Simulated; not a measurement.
**Deforming NbRh**

```yaml
crystal:
  lattice:
    - [2.84200, 0.00000, 0.00000]
    - [0.00000, 2.84200, 0.00000]
    - [0.00000, 0.00000, 3.80900]
  atoms:
    - { symbol: Nb, position: [0.00000, 0.00000, 0.00000] }
    - { symbol: Rh, position: [0.50000, 0.50000, 0.50000] }
```

Atom numbers follow the list: Nb1, Rh2.

The geometry is COD entry 2310202, unchecked; take it as a test cell.

Computed with DFT, PBE, all-electron LAPW, scalar-relativistic.

Settings: a Γ-centred 14×14×11 k mesh, Fermi–Dirac smearing of 0.05 eV, basis error target 1 meV/atom, no spin polarisation.

The unchanged cell is at 7.60 GPa.

In a metal, stresses and small energies carry noise from the k mesh.

x, y and z are the Cartesian axes of the cell as listed; fractional coordinates follow a strain, and an engineering shear is twice the off-diagonal strain component.

Question: One change gave: energy change +12 meV/atom; stress change (xx, yy, zz, yz, xz, xy) 3.30, 3.30, -8.17, 0.00, 0.00, 0.00 GPa, compression positive. Which change was it?
A. z strained by +4 % at fixed volume
B. xy engineering shear strain of -2 %
C. atom 1 (Nb) moved by (0.1414, 0.1414, 0.0000) Å

Answer: A. For xy engineering shear strain of -2 %: energy change under 1 meV/atom; stress change (xx, yy, zz, yz, xz, xy) 0.01, 0.01, 0.12, 0.00, 0.00, 0.71 GPa, compression positive. For atom 1 (Nb) moved by (0.1414, 0.1414, 0.0000) Å: energy change +46 meV/atom; stress change (xx, yy, zz, yz, xz, xy) 1.92, 1.92, 2.60, 0.00, 0.00, 0.10 GPa, compression positive; change of the force on Nb1 (-0.667, -0.667, 0.000) eV/Å.

Question: What force constant does this one finite step give for Nb1 along its displacement (all its periodic images move with it)?

Answer: k = −ΔF·u/|u|² = 4.72 eV/Å², so the force pulls the atom back.

Cost: 4 timed runs behind this (inputs of 2 atoms) needed 78 s to 3.4 min of wall time each, on one thread of Arm Neoverse V1 or Arm Neoverse V2. Launch command: `dft run input.yaml --threads 1 --pin off --max-ram 2048MiB --backend cpu --events-out ev --progress --plain --runs-dir out`. The hosts were shared, so the times are rough. The program was a development build.
